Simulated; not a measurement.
TaRu: a sublattice moved along a line

All numbers below come from DFT PBEsol, scalar-relativistic, plane waves, PAW. Settings: plane waves to 420 eV, k-mesh 20×20×18 (Γ-centred), Gaussian smearing 0.15 eV. Spin–orbit coupling is left out, which can shift energies with elements as heavy as these. No spin polarisation. Energies are free energies at this smearing, counted from the undisturbed cell; pressure is positive in compression.

The starting cell (relaxed at this level; with this scan's settings it stands at -0.1 GPa; it needn't be the usual structure):

```yaml
crystal:
  lattice:
    - [2.13774, -2.13824, 0.00000]
    - [2.13774, 2.13824, 0.00000]
    - [0.00000, 0.00000, 3.38997]
  atoms:
    - { symbol: Ta, position: [0.50000, 0.50000, 0.50000] }
    - { symbol: Ru, position: [0.00000, 0.00000, 0.00000] }
```

Every Ta atom is moved by x along the Cartesian unit vector (0.707, 0.707, 0.000); the cell and all other atoms stay fixed. The cell is metallic on the mesh throughout.

| x (Å) | ΔE (meV/cell) |
| --- | --- |
| -0.5000 | 622.2 |
| -0.2500 | 170.1 |
| 0.0000 | 0.0 |
| 0.3750 | 362.1 |

Question: Predict the pressure (GPa) at each point.

Answer:
```
  x (Å) pressure (GPa)
-0.5000            16.7
-0.2500             4.5
 0.0000            -0.1
 0.3750             9.8
```

Cost: 4 runs of about 6.1 core-minutes in all, on Intel Xeon Platinum 8259CL (Skylake/Cascade Lake) (shared hosts).